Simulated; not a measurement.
Runs of the program on BaO. It takes space group Fm-3m (No. 225, cubic). Conventional cell: a = 5.500 Å, b = 5.500 Å, c = 5.500 Å, α = 90.00°, β = 90.00°, γ = 90.00°. Ba (site symmetry m-3m) is surrounded by 6 O at 2.75 Å. O (site symmetry m-3m) has 6 Ba at 2.75 Å as nearest neighbours.

| task | level | spin | cell | points for each segment of the path | gap on the mesh (eV) | pressure (GPa) | relaxed volume (Å³/atom) |
| --- | --- | --- | --- | --- | --- | --- | --- |
| relaxation of cell and atoms | B3LYP | off | relaxed | - | 3.87 | 0.0 | (a) |
| band structure | HSE06 | off | as given | 4 | 3.24 | 1.3 | - |
| relaxation of cell and atoms | HSE06 | off | relaxed | - | 3.30 | 0.0 | 21.16 |
| single point | PBE0 | SOC, no magnetisation | as given | - | 3.93 | 1.3 | - |
| relaxation of cell and atoms | PBE0 | off | relaxed | - | (b) | 0.0 | 21.15 |
| band structure | PBE0 | off | as given | 4 | 3.97 | 1.3 | - |

Alike in all rows: potentials or basis built-in PAW; k mesh 4 × 4 × 4; cutoff (eV) 420; smearing fermi-dirac 0.05 eV; the mesh is coarse, so values aren't converged.

Estimate the missing entries.

(a) 21.94; (b) 4.03.

Caveats: all runs use coarse meshes; the PAW data sets come from PBE, with cores solved anew for the run's functional, which leaves a small shift of forces and pressure; spin-orbit coupling is left out, which moves the levels of the heavy elements (some runs); the plane-wave basis is chosen anew once the cell has moved, so the energies of steps on either side of that aren't comparable (some runs); the thresholds are loose for stress (some runs).

A k mesh can miss the band edges, and rows without SOC leave out spin-orbit coupling on Ba.

Wall time of the runs with 2 atoms in the input: HSE06 cell relaxation, 44 s; B3LYP cell relaxation, 45 s; PBE0 single point with spin-orbit coupling, 70 s; PBE0 cell relaxation, 72 s; HSE06 band structure, 86 s; PBE0 band structure, 2.1 min. They ran on 2 threads of Arm Neoverse V1 or Intel Xeon Platinum 8259CL (Skylake/Cascade Lake). This isn't a like-for-like benchmark. The hosts were shared, so the times are rough. The program was a development build.
